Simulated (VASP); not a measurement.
# TaN: energy along a vibration (SMASS = -2)

TaN, I4mm (no. 107), 2 atoms in the cell. R2SCAN, energy along a line of displacements; PAW potentials Ta, N (PBE set).

Space group without the displacement: Fm-3m (no. 225); Mode: optical mode at Gamma along x; Step along the mode (Å): 0.02.

## Input

INCAR:
```
METAGGA  = R2SCAN         # meta-GGA
LMIXTAU  = True         
PREC     = Accurate       # precision mode
ENCUT    = 400            # plane-wave cutoff, eV
EDIFF    = 1E-7           # SCF threshold, eV
ALGO     = Normal         # electronic algorithm
LREAL    = False          # projectors in reciprocal space
LASPH    = True           # aspherical terms in the spheres
ISMEAR   = 1              # smearing method
SIGMA    = 0.15           # smearing width, eV
ISYM     = 0            
LWAVE    = False          # write WAVECAR
LCHARG   = False          # write CHGCAR
IBRION   = 0              # ionic algorithm
SMASS    = -2           
POTIM    = 1              # step
NSW      = 9              # ionic steps
NELMIN   = 4            
IWAVPR   = 11           
KPAR     = 2             
```

KPOINTS:
```
Automatic mesh
0
Gamma
  12 12 12
  0 0 0
```

POSCAR:
```
TaN
1.0
    0.0000000000      2.2113230000      2.2113230000
    2.2113230000      0.0000000000      2.2113230000
    2.2113230000      2.2113230000      0.0000000000
Ta N
1 1
Direct
    0.5012996273      0.4987003727      0.4987003727
   -0.0167890915      0.0167890915      0.0167890915

    0.0014369479   0.0000000000   0.0000000000
   -0.0185630521   0.0000000000   0.0000000000
```

Commands:
```
cat potpaw_PBE.64/Ta/POTCAR potpaw_PBE.64/N/POTCAR > POTCAR
mpirun -np 2 vasp_std > vasp.out
```

## Result

- Harmonic frequency (THz, negative if unstable): 10.99
- Force constant (eV/Å²): 6.42

Energy along the mode:

| Displacement (Å) | Energy (meV) |
|---|---|
| -0.080 | 21.311 |
| -0.060 | 11.794 |
| -0.040 | 5.252 |
| -0.020 | 1.325 |
| 0.000 | 0.000 |
| 0.020 | 1.325 |
| 0.040 | 5.253 |
| 0.060 | 11.795 |
| 0.080 | 21.311 |

OSZICAR:
```
N       E                     dE             d eps       ncg     rms          rms(c)
DAV:   1    -0.287429308049E+02   -0.28743E+02   -0.44417E+03 15844   0.844E+02
DAV:   2    -0.627817780761E+02   -0.34039E+02   -0.32819E+02 22707   0.147E+02
DAV:   3    -0.637687910119E+02   -0.98701E+00   -0.95743E+00 19562   0.257E+01
DAV:   4    -0.637799854354E+02   -0.11194E-01   -0.11084E-01 23237   0.188E+00
DAV:   5    -0.637800521970E+02   -0.66762E-04   -0.66700E-04 19307   0.868E-02    0.223E+01
DAV:   6    -0.592056909350E+02    0.45744E+01   -0.13994E+01 17900   0.255E+01    0.101E+01
DAV:   7    -0.598119895141E+02   -0.60630E+00   -0.25204E-01 17192   0.633E+00    0.618E+00
DAV:   8    -0.589809855614E+02    0.83100E+00   -0.58333E-01 18270   0.641E+00    0.117E+00
DAV:   9    -0.596830147942E+02   -0.70203E+00   -0.16893E-01 16127   0.407E+00    0.890E-01
DAV:  10    -0.596715983687E+02    0.11416E-01   -0.95164E-02 17127   0.209E+00    0.192E-01
DAV:  11    -0.596692806312E+02    0.23177E-02   -0.14261E-02 21499   0.953E-01    0.185E-01
DAV:  12    -0.596714020794E+02   -0.21214E-02   -0.40820E-03 22009   0.502E-01    0.409E-02
[... left out ...]
DAV:   3    -0.596712888970E+02    0.29855E-03   -0.10662E-03 21352   0.401E-01    0.431E-02
DAV:   4    -0.596713281752E+02   -0.39278E-04   -0.35830E-04 16577   0.234E-01    0.203E-02
DAV:   5    -0.596713652939E+02   -0.37119E-04   -0.17993E-04 15992   0.190E-01    0.121E-02
DAV:   6    -0.596714397191E+02   -0.74425E-04   -0.89459E-05 15918   0.124E-01    0.625E-03
DAV:   7    -0.596714598088E+02   -0.20090E-04   -0.79965E-06 22854   0.273E-02    0.193E-03
DAV:   8    -0.596714588201E+02    0.98872E-06   -0.72293E-07 20564   0.104E-02    0.895E-04
DAV:   9    -0.596714589335E+02   -0.11343E-06   -0.21678E-07 15024   0.600E-03    0.350E-04
DAV:  10    -0.596714589353E+02   -0.17811E-08   -0.15868E-07  9219   0.470E-03
      9 T=  2084. E= -.59402082E+02 F= -.59671459E+02 E0= -.59671376E+02  EK= 0.26938E+00 SP= 0.00E+00 SK= 0.00E+00
```

VASP 6.6.1 took 1080 s on 2 cores (Intel Xeon Platinum 8488C (Sapphire Rapids)), a shared host.
